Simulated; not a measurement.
**How far is PAW off for Sr$_{2}$NCl?**

```
Sr N Cl
1.0
     1.94430    1.12254    6.96590
    -1.94430    1.12254    6.96590
     0.00000   -2.24508    6.96590
Sr N Cl
2 1 1
Direct
  0.23080 0.23080 0.23080
  0.76920 0.76920 0.76920
  0.50000 0.50000 0.50000
  0.00000 0.00000 0.00000
```

Atoms are numbered in the order listed.

The cell is COD entry 1528370, as deposited and not checked against the literature; nothing was relaxed.

All numbers are computed: DFT, PBE, PAW with the program's default frozen-core files, scalar-relativistic; DFT, PBE, all-electron LAPW, scalar-relativistic.

For PAW: a Γ-centred 8×8×8 k mesh, Fermi–Dirac smearing of 0.01 eV, cutoff 420 eV, no spin polarisation. LAPW targets a basis error of 1 meV/atom. The runs share mesh, smearing and spin set-up. Plane-wave (PAW) pressures include the program's estimate of the Pulay term.

Stress and pressure are positive in compression.

Levels count from the top of the valence band.

PAW results:

```tsv
quantity	PAW
pressure (GPa)	1.37
stress xx (GPa)	1.13
stress zz (GPa)	1.86
force on Sr1, z (eV/Å)	-0.073
band gap (eV)	1.850
highest filled level at Γ (eV)	-0.170
lowest empty level at Γ (eV)	2.077
highest filled level at T (eV)	-0.267
lowest empty level at T (eV)	3.049
highest filled level at S2 (eV)	-0.055
lowest empty level at S2 (eV)	3.545
```

What does full-potential LAPW give for the same quantities?


```tsv
quantity	LAPW
pressure (GPa)	1.37
stress xx (GPa)	1.13
stress zz (GPa)	1.86
force on Sr1, z (eV/Å)	-0.073
band gap (eV)	1.850
highest filled level at Γ (eV)	-0.170
lowest empty level at Γ (eV)	2.078
highest filled level at T (eV)	-0.267
lowest empty level at T (eV)	3.049
highest filled level at S2 (eV)	-0.055
lowest empty level at S2 (eV)	3.545
```

Run times: of two timed runs behind this (inputs of 4 atoms), the shorter needed 55 s of wall time and the longer 76 s, on one thread (processor not recorded). The program was a development build.
